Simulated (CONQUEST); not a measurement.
NiPt:

```
Pt Ni
1.0
     2.70994    0.00000    0.00000
     0.00000    2.70994    0.00000
     0.00000    0.00000    3.57832
Pt Ni
1 1
Cartesian
  0.0000 0.0000 0.0000
  1.3550 1.3550 1.7892
```

The cell comes from a database or a generator and needn't be the stable form of this composition.

```yaml
Program: CONQUEST 1.3
Task: single point
Functional: PBE
Potentials_or_basis: PseudoDojo NC PBE, DZP, grid cutoff 150 Ha
k_mesh: 8 × 8 × 6
Occupations: fermi-dirac, width 0.05 eV
Spin: collinear spin, ferromagnetic start
Starting_moments: "[0.0, 1.0] μB"
```

On this cell: pressure 7.9 GPa; largest force under 0.003 eV/Å; net moment 1.20 μB per cell; site moments Pt +0.37; Ni +0.82 μB; band gap on the k mesh none (metal or under the smearing width).

The same run follows on a disturbed copy (atoms moved at random, drawn with an rms of 0.05 Å):

```
CELL_PARAMETERS angstrom
2.70994 0.00000 0.00000
0.00000 2.70994 0.00000
0.00000 0.00000 3.57832
ATOMIC_POSITIONS crystal
Pt 0.01155 0.99426 0.99007
Ni 0.49069 0.49430 0.49073
```

Question: What does the disturbed cell give?

Answer: The energy (extrapolated to zero smearing) moves by +4.9 meV/atom; pressure 7.9 GPa; largest force 0.356 eV/Å; net moment 1.20 μB per cell; site moments Pt +0.37; Ni +0.82 μB; band gap on the k mesh none (metal or under the smearing width).

Forces on the atoms (eV/Å):
```
Pt  -0.355  0.009  0.024
Ni   0.346 -0.006 -0.023
```

Stress tensor (GPa, compression positive):
```
 7.88 -0.17 -0.03
-0.17  8.09 -0.02
-0.03 -0.02  7.73
```

Caveats: the basis of atomic orbitals isn't converged, which shifts pressures, moduli and gaps.

Of two timed runs behind this (PBE single point), the shorter took 9.4 min of wall time and the longer 9.6 min, on one thread of AMD EPYC 7571. Launch command: `Conquest`. The hosts were shared, so the times are rough.
